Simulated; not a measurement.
The calculation used DFT PBE, scalar-relativistic, plane waves, PAW.

Cutoff 420 eV; k points 14×8×8 on the computed 4-atom cell (Γ-centred); Gaussian smearing, width 0.10 eV; no spin polarisation.

```xyz
4
Lattice="3.1205 0.0000 0.0000 0.0000 5.2420 0.0000 0.0000 0.0000 5.3886" Properties=species:S:1:pos:R:3 pbc="T T T"
Li    0.0000    0.0000    4.9429
Li    1.5602    0.0000    2.7170
Li    1.5602    2.6210    4.7840
Mg    0.0000    2.6210    1.9257
```

**Question.** Is this geometry at equilibrium? Which atom feels the largest force?

**Answer.** It isn't. Atom 1 (Li) feels (0.00, 0.00, 0.59) eV/Å, 0.588 eV/Å in size.

**Question.** Give all forces and the stress.

**Answer.**
```csv
atom,Fx,Fy,Fz
Li1,0.000,0.000,0.588
Li2,0.000,0.000,-0.535
Li3,0.000,0.000,-0.331
Mg4,0.000,0.000,0.278
```
Stress (GPa, compression positive):
```
 0.38  0.00  0.00
 0.00 -1.80  0.00
 0.00  0.00 -1.26
```

Timing: the PBE single point behind this (4 atoms in its input) took 16 s (wall time) on one thread (processor not recorded). The program was a development build.
